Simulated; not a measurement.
## ZnCu: equation of state with r2SCAN

ZnCu:

```xyz
2
Lattice="2.9450 0.0000 0.0000 0.0000 2.9450 0.0000 0.0000 0.0000 2.9450" Properties=species:S:1:pos:R:3 pbc="T T T"
Zn    1.4725    1.4725    1.4725
Cu    0.0000    0.0000    0.0000
```

| Property | Result |
| --- | --- |
| Program | unnamed code |
| Task | equation of state |
| Functional | r2SCAN |
| Potentials or basis | all-electron LAPW, scalar-relativistic |
| Basis error allowed | 0.001 eV/atom |
| k mesh | 9 × 9 × 9 |
| Occupations | fermi-dirac, width 0.05 eV |
| Spin | no spin polarisation |

| Quantity | Value |
| --- | --- |
| Equilibrium volume | 12.45 Å³/atom |
| Bulk modulus | 133 GPa |
| Pressure derivative of the bulk modulus | 5.0 |

Energy against volume, from the lowest point:
| volume (Å³/atom) | energy (meV/atom) |
| --- | --- |
| 12.005 | 7.01 |
| 12.260 | 1.12 |
| 12.516 | 0.00 |
| 12.771 | 3.10 |
| 13.026 | 9.92 |
| 13.282 | 20.05 |
| 13.537 | 33.10 |

All runs of the series together: 60 s on 1 thread of Intel(R) Xeon(R) 6975P-C (Granite Rapids), on a shared host.
